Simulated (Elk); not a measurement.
**Doping ZrRu through the nuclear charge of Ru**

In a virtual crystal each site holds one averaged atom with a fractional nuclear charge, a model of a random alloy or of doping without local disorder.

The cell is held:

```
cell (Å)
  3.2530 0.0000 0.0000
  0.0000 3.2530 0.0000
  0.0000 0.0000 3.2530
atom  nuclear charge  fractional position
  1  40.00  0.5000 0.5000 0.5000
  2  44.00  0.0000 0.0000 0.0000
```

The cell is entry 1527321 of the Crystallography Open Database, unrelaxed.

All numbers are PBE results (scalar-relativistic) from Elk 11.2.3 (with local patches), with a Γ-centred 10×10×10 k mesh, Fermi–Dirac smearing of 0.054 eV, R·Kmax = 7.5, lmax = 8, sphere radii Zr 2.52, Ru 2.52 bohr, no spin polarisation. Methods: all-electron APW+lo with Dirac cores.

Elk's basis wasn't converged run by run.

Atom 2 changes charge, and the electrons follow. A fractional atom takes the basis of the next heavier element. The Zr 3d5/2 level counts as depth below the Fermi level (valence top where gapped). N(EF) comes from the interpolated density of states, gaps from the mesh and a band path.

```csv
charges,gap (eV),"N(EF), interpolated DOS (states/eV/atom)","sphere electrons − Z, atom 2",interstitial electrons,Zr 3d5/2 (eV)
43.70 (Tc–Ru),0.00,0.30,-1.241,3.363,167.41
43.85 (Tc–Ru),0.00,0.26,?,3.354,167.61
44.00 (Ru),0.00,0.28,-1.195,3.344,167.82
44.10 (Ru–Rh),0.00,0.37,-1.175,3.329,167.95
44.30 (Ru–Rh),0.00,0.63,-1.133,3.297,168.12
host + 0.30 e on a uniform background,0.00,0.66,-1.098,3.444,168.11
```

Problem. What belongs in the row "43.85 (Tc–Ru)", column "sphere electrons − Z, atom 2"?

Solution. -1.217.

Problem. Test the rigid-band picture on the row 44.10 (Ru–Rh).

Solution. It adds 0.10 electrons a cell. With a mean N(EF) of 0.66 states/eV a cell, rigid bands would move the Fermi level by +0.15 eV. The Zr 3d5/2 level deepens by +0.13 eV. The two needn't agree, since the added charge also shifts the potential at the watched atom.

Cost: 6 timed runs behind this (inputs of 2 atoms) took 33 to 36 s of wall time each (median 35 s), on one thread of Arm Neoverse N1. Launch command: `OMP_NUM_THREADS=1 elk`. The machines were shared, so the times are rough.
